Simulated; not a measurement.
Input of a run:

input.yaml

```yaml
crystal:
  lattice:
    - [4.3397285508, 0.0, 0.0]
    - [-2.1698642754, 3.7583151705, 0.0]
    - [0.0, 0.0, 7.13261692]
  atoms:
    - { symbol: Eu, position: [0.0, 0.0, 0.0], spin: 7.0 }
    - { symbol: Cd, position: [0.3333333333, 0.6666666667, 0.63840882] }
    - { symbol: Cd, position: [0.6666666667, 0.3333333333, 0.36159118] }
    - { symbol: P, position: [0.3333333333, 0.6666666667, 0.24702766] }
    - { symbol: P, position: [0.6666666667, 0.3333333333, 0.75297234] }
hamiltonian:
  xc: pbe
  pseudopotentials: { kind: paw }
magnetization:
  spin_polarized: true
kpoints:
  mp_grid: { grid: [7, 7, 4] }
scf:
  occupations: { method: fermi_dirac, width: 0.05 }
output:
  forces: true
  stress: true
  eigenvalues: true
  write_density: true
  write_potential: true
  elf: true
  volumetric_format: npy
```

Potentials or basis: built-in PAW.

The run is started by

```console
$ dft run input.yaml --threads 2 --pin off --max-ram 5120MiB --backend cpu --events-out ev --progress --plain --runs-dir out
```

Predict the band gap on the k mesh.

none (metal or under the smearing width).

What does it give for the pressure?

0.5 GPa.

Predict the site moments.

Eu +6.77; Cd +0.00; P -0.02 μB.

Stress tensor (GPa, compression positive):
```
0.66 0.00 0.00
0.00 0.66 0.00
0.00 0.00 0.07
```

Caveat: spin-orbit coupling is left out, which moves the levels of the heavy elements; a cell with one magnetic atom can't hold antiferromagnetic order, which such compounds often take; without U or exact exchange the f levels are misplaced, which can close gaps and shift moments and volumes. The state reached can hang on the start; a lower one may exist.

The PBE single point behind this (5 atoms in its input) needed 19 s (wall time) on 2 threads of Arm Neoverse V1, with a peak memory of 0.55 GiB. The host was shared, so the time is rough. The program was a development build.
